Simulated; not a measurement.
**SnS — ³³S nuclear quadrupole resonance**

Cell: a structure deposited in the COD, ions relaxed with PBE at fixed cell.

```cif
data_SnS
_symmetry_space_group_name_H-M 'Pnma'
_symmetry_Int_Tables_number 62
_cell_length_a 11.3200
_cell_length_b 4.0500
_cell_length_c 4.2420
_cell_angle_alpha 90.000
_cell_angle_beta 90.000
_cell_angle_gamma 90.000
loop_
_atom_site_label
_atom_site_type_symbol
_atom_site_symmetry_multiplicity
_atom_site_Wyckoff_symbol
_atom_site_fract_x
_atom_site_fract_y
_atom_site_fract_z
Sn Sn 4 c 0.1204 0.2500 0.1080
S S 4 c 0.8517 0.2500 0.4769
```

One atom of each set is listed.

All values are calculated (DFT, PBE, plane waves and PAW, scalar-relativistic, 420 eV cutoff, Γ-centred 4×11×10 k-points, Fermi–Dirac smearing 0.02 eV), not measured.

³³S: I = 3/2, Q = -69.40 mb (year-2017 value). Static lattice, zero field.

Task: Predict the zero-field ³³S lines of each site.

Result: For I = 3/2 there is one line, ν = (|C_Q|/2)(1 + η²/3)^½.

```tsv
site	atoms	V_zz (10²¹ V/m²)	C_Q (MHz)	η	line frequencies (MHz)
S	4	-2.86	4.80	0.08	2.40
```

Without spin–orbit coupling (the program notes it for Sn) the gradients can shift by some per cent, and by up to a factor of two, as the program warns.

Timing: the run behind this (8 atoms in its input) took 2.2 min of wall time on one thread of Intel Xeon Platinum 8488C (Sapphire Rapids), with a peak memory of 1.1 GiB. Launch command: `dft run input.yaml --threads 1 --pin off --max-ram 3072MiB --backend cpu --events-out ev --progress --plain --runs-dir out`. The host was shared, so the time is rough. The program was a development build.
